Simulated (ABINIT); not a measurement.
A run of ABINIT 10.8.3 (patched build):

Contents of run.abi:

```
# Pseudopotentials
pp_dirpath "./"
pseudos "Pt.GGA_PBE-JTH.xml, Te.GGA_PBE-JTH.xml"

# Structure
acell 13.3094739665 13.3094739665 13.3094739665
rprim
     0.2813497578     0.1624373584     0.9457570610
    -0.2813497578     0.1624373584     0.9457570610
     0.0000000000    -0.3248747168     0.9457570610
ntypat 2
znucl 78 52
natom 4
typat 1 1 2 2
xred
     0.1263410000     0.1369850000     0.1219410000
     0.8594590000     0.8866000000     0.8683810000
     0.4056150000     0.3988250000     0.4023400000
     0.5942080000     0.5959580000     0.5999930000
chkprim 0
chksymtnons 0
tolsym 1.0e-6

# Plane-wave basis
ecut 16.0
pawecutdg 32.0
pawxcdev 0

# k points
kptopt 1
ngkpt 8 8 8
nshiftk 1
shiftk 0.0 0.0 0.0

# Exchange and correlation
ixc -116133

# Bands and occupations
nband 20
occopt 3
tsmear 0.00183747

# SCF cycle
nstep 100
tolvrs 1.0e-9

# Output
iomode 3
prtwf 0
prtden 0
prteig 0
prtebands 0
```

Potentials or basis: JTH PAW PBE v2.0.

Run with:

```console
$ abinit run.abi > log 2>&1
```

Hardware: 1 thread of Arm Neoverse V2 (shared host).

Problem. How long does it take, and how much memory?

Solution. Wall time 16 min on 1 thread of Arm Neoverse V2 (shared host), peak memory 0.52 GiB. Counts: scf iterations 21, mpi ranks 1, k points 260, bands 20, plane waves 1886.
